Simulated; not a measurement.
# NbN: the cost of one run

Program: an electronic-structure code. Level of theory: DFT PBEsol, scalar-relativistic. These are calculated values, not measurements.

## 1. The structure to begin with

It takes space group Fm-3m (No. 225, cubic). Conventional cell: a = 4.389 Å, b = 4.389 Å, c = 4.389 Å, α = 90.00°, β = 90.00°, γ = 90.00°. Nb (site symmetry m-3m) is surrounded by 6 N at 2.19 Å. N (site symmetry m-3m) has 6 Nb at 2.19 Å as nearest neighbours.

Coordinates:

```cif
data_structure
_symmetry_space_group_name_H-M 'Fm-3m'
_symmetry_Int_Tables_number 225
_cell_length_a 4.3890
_cell_length_b 4.3890
_cell_length_c 4.3890
_cell_angle_alpha 90.000
_cell_angle_beta 90.000
_cell_angle_gamma 90.000
_cell_volume 84.55
loop_
_atom_site_label
_atom_site_type_symbol
_atom_site_symmetry_multiplicity
_atom_site_Wyckoff_symbol
_atom_site_fract_x
_atom_site_fract_y
_atom_site_fract_z
_atom_site_occupancy
Nb1 Nb 4 b 0.50000 0.00000 0.00000 1
N1 N 4 a 0.00000 0.00000 0.00000 1
```

The file gives the conventional cell by its symmetry; the runs use the cell typed in the input.

Atoms are numbered in the order of the input: Nb1, N2.

## 2. The deformed structure

Space group Fm-3m before, I4/mmm after.

## 3. LAPW, all electrons

File input.yaml:

```yaml
crystal:
  lattice:
    - [0.0, 2.23839, 2.1945]
    - [2.23839, 0.0, 2.1945]
    - [2.23839, 2.23839, 0.0]
  atoms:
    - { symbol: Nb, position: [0.5, 0.5, 0.5] }
    - { symbol: "N", position: [0.0, 0.0, 0.0] }
kpoints:
  mp_grid: { grid: [14, 14, 14] }
  band_path:
    path:
      - [0.0, 0.0, 0.0]
      - [0.0, 0.5, 0.5]
      - [0.25, 0.75, 0.5]
      - [0.0, 0.5, 0.0]
      - [0.0, 0.0, 0.0]
      - [0.5, 0.5, 0.0]
      - [0.38005, 0.61995, 0.0]
      - [-0.38005, 0.38005, 0.0]
      - [0.0, 0.0, 0.0]
    npoints: 5
scf:
  occupations: { method: fermi_dirac, width: 0.08 }
hamiltonian:
  xc: pbesol
  pseudopotentials: { kind: all_electron, lapw: { basis_error: 0.001 } }
output:
  forces: true
  stress: true
  eigenvalues: true
```

Run with:

```sh
$ dft run input.yaml --threads 1 --pin off --max-ram 3072MiB --backend cpu --events-out ev --progress --plain --runs-dir out
```

**Question.** How long does this run take on 1 thread of Intel Xeon Platinum 8488C (Sapphire Rapids), shared host, and how much memory does it need?

About 39 s, with a peak of 0.72 GiB.
